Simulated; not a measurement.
# PtSe2: a single-point run

Aim: a sound single-point run of PtSe2. The structure is shown as the input types it.

The COD entry's cell or inner coordinates are ideal or old and differ from later refinements, so a difference from it is no clean test against experiment.

Method: density functional or hybrid calculation with the settings of its input, plane waves (as first typed).

3 further runs of the same task are left out: 2 for a known fault of the program, 1 that didn't finish.

**Experimental background.**

Angle-resolved photoemission on a single crystal, cleaved in situ and held at 20 K, shows a type-II Dirac point on the Γ–A line. It lies 1.48 eV below the Fermi level at kz = 0.37 c*, where c* = 2π/c, and the cone is strongly tilted along the out-of-plane direction [1].

X-ray photoelectron spectroscopy places the main Pt 4f component, assigned to PtSe₂, at about 72.3 eV in films made by selenising platinum layers 0.5 nm [4] and 5 nm [2] thick. Both spectra also contain smaller contributions from oxides and unreacted metal [2, 4]. A film grown by metal-organic chemical vapour deposition gives 73.3 eV, with C 1s as the charge reference [5]. The two positions differ by 1.0 eV, so the absolute binding energy is less certain than either figure suggests.

Raman spectroscopy at room temperature gives the in-plane Eg mode at about 175 cm⁻¹ and the out-of-plane A1g mode at 205 cm⁻¹ in a bulk crystal [1]. Selenised films give about 176 and 210 cm⁻¹, the Eg mode rising slightly as the film becomes thinner [2]. Rounded positions near 200 and 300 cm⁻¹, given for Eg and A1g in bulk and atomically thin samples [3], conflict with these measurements and should not be used for comparison. Anharmonicity and thermal expansion should put the room-temperature frequencies slightly below those of a static harmonic calculation.

A weaker feature near 230 cm⁻¹ in selenised films is attributed to a longitudinal optical mode by analogy with related layered compounds [2]. In the film from 0.5 nm of platinum it resolves into peaks near 230 and 237 cm⁻¹, assigned jointly to the A2u and Eu longitudinal modes [4].

Low-frequency Raman and coherent phonon spectroscopy follow the layer-breathing modes of films grown by molecular beam epitaxy on ZnO(0001). Through a linear chain model, these yield C33 = 31.8 ± 0.95 GPa and, extrapolated to the bulk, a cross-plane longitudinal sound velocity of 1873 ± 42 m/s [6].

Sources

[1] "Experimental evidence of type-II Dirac fermions in PtSe2" (2017, arXiv:1703.04242)
[2] "High-performance hybrid electronic devices from layered PtSe2 films grown at low temperature" (2016, arXiv:1606.08673)
[3] "Atomically thin noble metal dichalcogenide: a broadband mid-infrared semiconductor" (2018, doi:10.1038/s41467-018-03935-0)
[4] "Raman Characterization of Platinum Diselenide Thin Films" (2015, arXiv:1512.09317)
[5] "Metal-Organic Chemical Vapor Deposition of PtSe2" (2023, arXiv:2301.13709)
[6] "Phonon dynamics and thermal conductivity of PtSe2 thin films: Impact of crystallinity and film thickness on heat dissipation" (2021, arXiv:2111.13395)

This is context; the session makes no direct comparison.

**1. The system as given**

It takes space group P-3m1 (No. 164, trigonal). The conventional cell has a = 3.729 Å, b = 3.729 Å, c = 5.277 Å, α = 90.00°, β = 90.00°, γ = 120.00°. Pt (site symmetry -3m) is surrounded by 6 Se at 2.51 Å. Around Se (site symmetry 3m) lie 3 Pt at 2.51 Å.

Structure file:

```xyz
3
Lattice="3.7287 0.0000 0.0000 -1.8643 3.2291 0.0000 0.0000 0.0000 5.2770" Properties=species:S:1:pos:R:3 pbc="T T T"
Pt    0.0000    0.0000    0.0000
Se    0.0000    2.1527    1.2993
Se    1.8643    1.0764    3.9777
```

**2. Input and run**

File input.yaml:

```yaml
crystal:
  lattice:
    - [3.7286599563, 0.0, 0.0]
    - [-1.8643299782, 3.2291142443, 0.0]
    - [0.0, 0.0, 5.2770335836]
  atoms:
    - { symbol: Pt, position: [0.0, 0.0, 0.0] }
    - { symbol: Se, position: [0.3333333333, 0.6666666667, 0.2462223015] }
    - { symbol: Se, position: [0.6666666667, 0.3333333333, 0.7537776985] }
kpoints:
  mp_grid: { grid: [6, 6, 4] }
hamiltonian:
  xc: r2scan
scf:
  occupations: { method: gaussian, width: 1.5 }
  n_extra_bands: 4
output:
  forces: true
  stress: true
  eigenvalues: true
```

Command:

```
$ dft run input.yaml --threads 4 --pin off --max-ram 3686MiB --backend cpu --events-out ev --progress --plain --runs-dir out
```

Q: Will this input give a usable result? If not, why, and what should change?

This run ends as converged. Convergence says nothing about whether the input makes sense.

In the input, scf.occupations.method is gaussian; scf.occupations.width is 1.5. A smearing this wide moves electrons out of filled levels into empty ones.

The test: set scf.occupations.method to fermi_dirac and scf.occupations.width to 0.02.

Cost: of two timed runs behind this (inputs of 3 atoms), the shorter took 1.8 s of wall time and the longer 1.9 s, on 4 threads (processor not recorded). For example: r2SCAN single point, 1.9 s. The program was a development build.
